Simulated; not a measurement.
# Searching the electronic states of LaCo2B2, part 2 of 2

Wanted: the lowest electronic state of LaCo2B2 in this cell. One SCF may end in a higher state, so several starts are tried. System: LaCo2B2, the coordinates of a database entry, unrelaxed (space group I4/mmm); the cell holds 5 atoms. Source: COD entry 1510997.

DFT PBE, PAW, plane waves, scalar-relativistic.

**6. Parallel moments scaled by 0.03, plain SCF**

The COD entry's cell or inner coordinates are ideal or old and differ from later refinements, so a difference from it is no clean test against experiment.

Input file input.yaml:

```yaml
crystal:
  lattice:
    - [-1.8093, 1.8093, 5.1115]
    - [1.8093, -1.8093, 5.1115]
    - [1.8093, 1.8093, -5.1115]
  atoms:
    - { symbol: La, position: [0.0, 0.0, 0.0] }
    - { symbol: Co, position: [0.75, 0.25, 0.5], spin: 0.09 }
    - { symbol: Co, position: [0.25, 0.75, 0.5], spin: 0.09 }
    - { symbol: B, position: [0.375, 0.375, 0.0] }
    - { symbol: B, position: [0.625, 0.625, 0.0] }
magnetization:
  spin_polarized: true
hamiltonian:
  xc: pbe
  pseudopotentials: { kind: paw }
basis:
  ecutwfc: 420
kpoints:
  mp_grid: { grid: [6, 6, 8] }
scf:
  occupations: { method: fermi_dirac, width: 0.1 }
  lower_state_search: "off"
output:
  forces: true
  stress: true
```

Output, cut to the lines that bear on the results:

```text
[... 25 lines as in an earlier run ...]
Starting moments: Σ|m| = 0.18 μB on 2 of 5 sites
[... 2 lines as in an earlier run ...]
SCF iter   1: F=—  HF=-16819.849444 eV  |F-HF|=—  |Δ(HF+E_count)|=         —  Δρ=1.74e-1 (↑1.69e-1 ↓1.74e-1)  dr2=7.29e1  dr2_m=4.42e-3  M=0.218 μB ∫|m|=0.241 μB  β_m=1.00  ethr=3.10e-3  ⟨swp⟩=3.5  Hψ=21275  notcnv=0
[...]
[... 1 line as in an earlier run ...]
[...]
spin-set hold released at iteration 9 (site moments contracting): the magnetisation degrees of freedom join the quasi-Newton model from the next iteration; the mixer history was flushed
[...]
SCF iter  20: F=-16815.245370 eV  HF=-16815.245370 eV  |F-HF|=8.59e-10  |Δ(HF+E_count)|=  3.64e-12  Δρ=6.78e-7 (↑6.78e-7 ↓6.37e-7)  dr2=9.76e-10  dr2_m=7.06e-12  M=0.000 μB ∫|m|=0.000 μB  ethr=1.35e-11  ⟨swp⟩=1.2  Hψ=11907  notcnv=0
WARN: the starting moments were not kept: the SCF closed with an absolute magnetisation of 1.4e-5 μB, where they sum to 0.18 μB in size (2 sites). That is at most 0.1 of that sum. Measured as dr2_m measures the in/out step, that magnetisation stands 1.8e-10 eV from none, at or under the [...]
SCF converged after 20 iterations
Magnetization: 0.0000 μB (25.5000 up, 25.5000 down)
Absolute magnetization: 0.0000 μB (∫|ρ↑−ρ↓|, with the PAW one-centre terms)
Spin contamination: 0.0000 ħ² per cell (⟨S²⟩ above its minimum at these occupations)
Per-site moments (μB) at R_I (Å): [(-3.0456831964143277e-7, 1.1797858765428333), (5.634519069161101e-6, 0.9137159933074823), (5.634519069256138e-6, 0.9137159933074823), (-5.019365446451599e-8, 0.9137159933074823), (-5.019365466549336e-8, 0.9137159933074823)]
Free energy (F): -16815.245370 eV
[...]
E sigma→0 (E₀):  -16815.185662 eV
Entropy (-TS):   -0.119416 eV (-23.883 meV/atom)
Fermi energy:    13.869818 eV
[... 27 lines left out: energy terms, forces, stress ...]
```

It took 24 s on 2 threads of an x86-64 CPU, shared host; peak memory 0.69 GiB.

The run ends in the same state as step 2 (non-magnetic); it took 20 iterations.

**7. Moments ++ scaled by 0.4, plain SCF**

input.yaml: that of step 6 with these lines changed.

```diff
@@ -7,4 +7,4 @@
     - { symbol: La, position: [0.0, 0.0, 0.0] }
-    - { symbol: Co, position: [0.75, 0.25, 0.5], spin: 0.09 }
-    - { symbol: Co, position: [0.25, 0.75, 0.5], spin: 0.09 }
+    - { symbol: Co, position: [0.75, 0.25, 0.5], spin: 1.2 }
+    - { symbol: Co, position: [0.25, 0.75, 0.5], spin: 1.2 }
     - { symbol: B, position: [0.375, 0.375, 0.0] }
```

Output, cut to the lines that bear on the results:

```text
[... 14 lines as in an earlier run ...]
Bands: 33, of which v1, the nominal top of the filled ones, is band 26 counted from 1 (25 counted from 0)
[... 10 lines as in an earlier run ...]
Starting moments: Σ|m| = 2.4 μB on 2 of 5 sites
[... 2 lines as in an earlier run ...]
SCF iter   1: F=—  HF=-16820.017110 eV  |F-HF|=—  |Δ(HF+E_count)|=         —  Δρ=1.92e-1 (↑1.56e-1 ↓1.92e-1)  dr2=7.70e1  dr2_m=2.78e-1  M=2.575 μB ∫|m|=2.807 μB  β_m=1.00  ethr=3.10e-3  ⟨swp⟩=3.4  Hψ=22216  notcnv=0
[...]
[... 1 line as in an earlier run ...]
[...]
spin-set hold released at iteration 9 (site moments contracting): the magnetisation degrees of freedom join the quasi-Newton model from the next iteration; the mixer history was flushed
[...]
SCF iter  22: F=-16815.245370 eV  HF=-16815.245370 eV  |F-HF|=3.64e-10  |Δ(HF+E_count)|=  9.82e-11  Δρ=4.45e-7 (↑3.95e-7 ↓4.45e-7)  dr2=3.90e-10  dr2_m=2.64e-12  M=0.000 μB ∫|m|=0.000 μB  ethr=5.59e-12  ⟨swp⟩=1.3  Hψ=13534  notcnv=0
WARN: the starting moments were not kept: the SCF closed with an absolute magnetisation of 1.2e-5 μB, where they sum to 2.4 μB in size (2 sites). That is at most 0.1 of that sum. Measured as dr2_m measures the in/out step, that magnetisation stands 1.5e-10 eV from none, at or under the [...]
SCF converged after 22 iterations
Magnetization: 0.0000 μB (25.5000 up, 25.5000 down)
Absolute magnetization: 0.0000 μB (∫|ρ↑−ρ↓|, with the PAW one-centre terms)
Spin contamination: 0.0000 ħ² per cell (⟨S²⟩ above its minimum at these occupations)
Per-site moments (μB) at R_I (Å): [(-6.188406379598389e-8, 1.1797858765428333), (5.279629562921657e-6, 0.9137159933074823), (5.279629563252471e-6, 0.9137159933074823), (-2.7178488364300933e-7, 0.9137159933074823), (-2.7178488368010477e-7, 0.9137159933074823)]
Free energy (F): -16815.245370 eV
[...]
E sigma→0 (E₀):  -16815.185662 eV
Entropy (-TS):   -0.119415 eV (-23.883 meV/atom)
Fermi energy:    13.869810 eV
[... 27 lines left out: energy terms, forces, stress ...]
```

Wall time 18 s (2 threads of an x86-64 CPU, shared host); peak memory 0.69 GiB.

Nothing new: the 22 iterations lead to the state found in step 2 (non-magnetic).

**8. A moment on one site alone, plain SCF**

input.yaml: that of step 7 with these lines changed.

```diff
@@ -7,4 +7,4 @@
     - { symbol: La, position: [0.0, 0.0, 0.0] }
-    - { symbol: Co, position: [0.75, 0.25, 0.5], spin: 1.2 }
-    - { symbol: Co, position: [0.25, 0.75, 0.5], spin: 1.2 }
+    - { symbol: Co, position: [0.75, 0.25, 0.5] }
+    - { symbol: Co, position: [0.25, 0.75, 0.5], spin: 3.0 }
     - { symbol: B, position: [0.375, 0.375, 0.0] }
```

Output, cut to the lines that bear on the results:

```text
[... 25 lines as in an earlier run ...]
Starting moments: Σ|m| = 3 μB on 1 of 5 sites
[... 2 lines as in an earlier run ...]
SCF iter   1: F=—  HF=-16820.196401 eV  |F-HF|=—  |Δ(HF+E_count)|=         —  Δρ=1.77e-1 (↑1.77e-1 ↓1.75e-1)  dr2=8.05e1  dr2_m=1.09e-1  M=2.816 μB ∫|m|=3.230 μB  β_m=0.30  ethr=3.10e-3  ⟨swp⟩=3.6  Hψ=21929  notcnv=0
[...]
[... 1 line as in an earlier run ...]
[...]
spin-set hold released at iteration 7 (the charge has settled, or the pull on large starting moments outlasts its swing): the magnetisation degrees of freedom join the quasi-Newton model from the next iteration; the mixer history was flushed
[...]
SCF iter  27: F=-16815.245370 eV  HF=-16815.245370 eV  |F-HF|=6.21e-9  |Δ(HF+E_count)|=  2.22e-10  Δρ=1.73e-6 (↑1.73e-6 ↓1.66e-6)  dr2=6.52e-9  dr2_m=1.78e-11  M=-0.000 μB ∫|m|=0.000 μB  ethr=2.80e-11  ⟨swp⟩=1.9  Hψ=12762  notcnv=0
WARN: the starting moments were not kept: the SCF closed with an absolute magnetisation of 1.9e-5 μB, where they sum to 3 μB in size (1 site). That is at most 0.1 of that sum. Measured as dr2_m measures the in/out step, that magnetisation stands 3.5e-10 eV from none, at or under the [...]
SCF converged after 27 iterations
Magnetization: -0.0000 μB (25.5000 up, 25.5000 down)
Absolute magnetization: 0.0000 μB (∫|ρ↑−ρ↓|, with the PAW one-centre terms)
Spin contamination: 0.0000 ħ² per cell (⟨S²⟩ above its minimum at these occupations)
Per-site moments (μB) at R_I (Å): [(5.211255995187013e-7, 1.1797858765428333), (-9.118812577094978e-6, 0.9137159933074823), (-6.103819508153111e-6, 0.9137159933074823), (4.3554556079025034e-7, 0.9137159933074823), (4.355455610356345e-7, 0.9137159933074823)]
Free energy (F): -16815.245370 eV
[...]
E sigma→0 (E₀):  -16815.185661 eV
Entropy (-TS):   -0.119416 eV (-23.883 meV/atom)
Fermi energy:    13.869821 eV
[... 27 lines left out: energy terms, forces, stress ...]
```

Run time: 37 s. Hardware: 2 threads of an x86-64 CPU, shared host; peak memory 0.68 GiB.

Nothing new: the 27 iterations lead to the state found in step 2 (non-magnetic).

**9. All ends together**

| step | iterations | state | moments of Co2 Co3 (μB) | total (μB) | gap (eV) | pressure (GPa) | above lowest (meV/atom) |
| --- | --- | --- | --- | --- | --- | --- | --- |
| 2 | 19 | 1 | 0.00 0.00 | 0.00 | none | -10.3 | 0.0 |
| 3 | 23 | 1 | 0.00 0.00 | 0.00 | none | -10.3 | 0.0 |
| 4 | 7 | 1 | 0.00 0.00 | 0.00 | none | -10.3 | 0.0 |
| 5 | 18 | 1 | 0.00 0.00 | 0.00 | none | -10.3 | 0.0 |
| 6 | 20 | 1 | 0.00 0.00 | 0.00 | none | -10.3 | 0.0 |
| 7 | 22 | 1 | 0.00 0.00 | 0.00 | none | -10.3 | 0.0 |
| 8 | 27 | 1 | 0.00 0.00 | 0.00 | none | -10.3 | 0.0 |

States are numbered from the lowest. Starts by step: 2 parallel moments, plain SCF; 3 opposed moments +-, plain SCF; 4 no spin polarisation; 5 spin on, no moments given (the program may seed its own), plain SCF; 6 parallel moments scaled by 0.03, plain SCF; 7 moments ++ scaled by 0.4, plain SCF; 8 a moment on one site alone, plain SCF.

The 7 runs of this session took 3.9 min in all, from 6.1 s to 79 s each.

Decimal logarithm of the largest residual (eV) by iteration, counted through all cycles of a run:

| iteration | step 2 | step 3 | step 4 | step 5 | step 6 | step 7 | step 8 |
| --- | --- | --- | --- | --- | --- | --- | --- |
| 1 | 1.9 | 2.0 | -2.6 | 1.7 | 1.9 | 1.9 | 1.9 |
| 2 | 1.5 | 1.6 | -3.0 | 1.5 | 1.7 | 1.7 | 1.6 |
| 3 | 0.6 | 0.5 | -4.0 | 1.3 | -0.3 | -0.1 | 0.5 |
| 4 | 0.7 | 0.6 | -5.2 | 0.5 | -0.8 | -0.3 | 0.4 |
| 5 | 0.7 | 0.4 | -5.9 | 0.3 | -0.7 | -0.5 | 0.6 |
| 6 | 0.2 | 0.4 | -6.8 | 0.0 | -1.9 | -0.6 | 0.4 |
| 8 | 0.0 | 0.2 | - | -0.2 | -2.0 | -0.9 | -0.1 |
| 10 | -2.7 | -0.6 | - | -0.3 | -3.5 | -1.1 | 0.0 |
| 13 | -4.5 | -3.3 | - | -4.2 | -3.9 | -2.5 | -0.7 |
| 15 | -5.7 | -4.7 | - | -4.6 | -5.2 | -2.9 | -1.8 |
| 18 | -7.4 | -4.7 | - | -7.7 | -7.9 | -4.9 | -3.7 |
| 20 | - | -5.1 | - | - | -9.0 | -8.3 | -5.5 |
| 22 | - | -7.7 | - | - | - | -9.4 | -4.6 |
| 25 | - | - | - | - | - | - | -7.4 |
| 27 | - | - | - | - | - | - | -8.2 |

**10. Summary of results**

This closing draws on all 2 parts.

| quantity | value |
| --- | --- |
| distinct states | 1 from 7 converged runs |
| lowest state from plain starts | non-magnetic |
| total moment | 0.00 μB per cell |
| gap on the k-mesh | none |
| pressure | -10.3 GPa |
| largest force | 2.654 eV/Å |

**Reading.** Distinct end states: 1, from 7 converged runs. Spin polarisation gains nothing here: every starting moment dies out. The search isn't exhaustive: larger magnetic cells and non-collinear orders weren't tried. Forces or pressure are large in this cell, so the entry is far from the computed equilibrium and may be faulty or of a sample under other conditions. The mesh has less symmetry than the lattice, which lowers the symmetry of the run.
